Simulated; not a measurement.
Superlattices of relaxed bulk NaF (Fm-3m, 12.97 Å³/atom, gap on the mesh 6.09 eV) and NaH in the same structure; m/n counts planes of the exchanged element, first for NaF. Cell and atoms are relaxed, and the formation energy counts from both relaxed end members.

All numbers below come from DFT PBE, scalar-relativistic, plane waves, PAW.

Cutoff 420 eV; k points 9×9×2 on the computed 12-atom cell (Γ-centred); Gaussian smearing, width 0.02 eV; no spin polarisation.

Start (5/1 along [111]):

```
CELL_PARAMETERS angstrom
3.33850 0.00000 0.00000
-1.66925 2.89123 0.00000
0.00000 0.00000 16.35525
ATOMIC_POSITIONS crystal
Na 0.00000 0.00000 0.00000
F 0.00000 0.00000 0.25000
Na 0.33333 0.66667 0.16667
F 0.66667 0.33333 0.08333
Na 0.66667 0.33333 0.33333
F 0.33333 0.66667 0.41667
Na 0.00000 0.00000 0.50000
F 0.00000 0.00000 0.75000
Na 0.33333 0.66667 0.66667
F 0.66667 0.33333 0.58333
Na 0.66667 0.33333 0.83333
H 0.33333 0.66667 0.91667
```

Task: What does the relaxation give?

Result: The free energy falls by 0 meV/atom.

| Item | Value |
| --- | --- |
| formation energy (meV/atom) | 1.8 |
| volume (Å³/atom) | 13.14 |
| gap on the mesh (eV) | 3.35 |

Relaxed structure:
```xyz
12
Lattice="3.3372 0.0000 0.0000 -1.6686 2.8901 0.0000 0.0000 0.0000 16.3475" Properties=species:S:1:pos:R:3 pbc="T T T"
Na    0.0000    0.0000    0.0381
F    -1.6686    2.8901    4.1039
Na    0.0000    1.9268    2.7501
F     1.6686    0.9634    1.3967
Na    1.6686    0.9634    5.4577
F     0.0000    1.9268    6.8115
Na   -1.6686    2.8901    8.1652
F    -1.6686    2.8901   12.2263
Na    0.0000    1.9268   10.8728
F     1.6686    0.9634    9.5190
Na    1.6686    0.9634   13.5848
H     0.0000    1.9268   14.9852
```

An odd mesh misses points on the zone edge, so a gap read on it can be too wide.

The run took 30 s on 2 threads of Intel(R) Xeon(R) Platinum 8488C (Sapphire Rapids) (shared host), peak memory 0.57 GiB.